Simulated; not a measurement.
The system is Se.

```xyz
3
Lattice="4.3662 0.0000 0.0000 -2.1831 3.7812 0.0000 0.0000 0.0000 4.9536" Properties=species:S:1:pos:R:3 pbc="T T T"
Se    1.6910    2.9289    0.0000
Se   -0.4921    0.8523    3.3024
Se    0.9841    0.0000    1.6512
```

```yaml
Program: an electronic-structure code
Task: relaxation of cell and atoms
Functional: PBEsol
Dispersion: D4
Potentials_or_basis: built-in PAW
Cutoff: "420 eV (not typed: the program's choice for these potentials)"
k_mesh: 7 × 7 × 6
Occupations: fermi-dirac, width 0.05 eV
Spin: no spin polarisation
```

At the start: volume 27.26 Å³/atom.

Problem. How do energy, volume and symmetry change on relaxing?

Solution. It ends after 8 steps and the volume is 22.87 Å³/atom (-16.1 %); space group P3_121 (No. 152, to 0.05 Å).

The path:
```
step  energy change (eV)  largest force (eV/Å)  volume (Å³)
   1              0.0000                0.2832        81.78
   2             -0.0955                0.3032        72.79
   3             -0.1487                0.1855        67.63
   4             -0.1628                0.0528        68.22
   5             -0.1635                0.0029        68.76
   6             -0.1636                0.0043        68.59
   7             -0.1636                0.0010        68.61
   8             -0.1626                0.0008        68.61
```

Final structure:
```
CELL_PARAMETERS angstrom
3.92641 0.00000 0.00000
-1.96320 3.40037 0.00000
0.00000 0.00000 5.13862
ATOMIC_POSITIONS crystal
Se 0.74250 0.74250 0.00000
Se 0.00000 0.25750 0.66667
Se 0.25750 0.00000 0.33333
```

Caveat: the volume moved by over 15 %; the plane-wave basis is chosen anew once the cell has moved, so the energies of steps on either side of that aren't comparable; the PAW data sets come from PBE, with cores solved anew for the run's functional, which leaves a small shift of forces and pressure.

Timing: the PBEsol+D4 cell relaxation behind this (3 atoms in its input) took 45 s of wall time on 2 threads of Arm Neoverse V1, with a peak memory of 0.36 GiB. Command: `dft run input.yaml --threads 2 --pin off --max-ram 5632MiB --backend cpu --events-out ev --progress --plain --runs-dir out`. The host was shared, so the time is rough. The program was a development build.
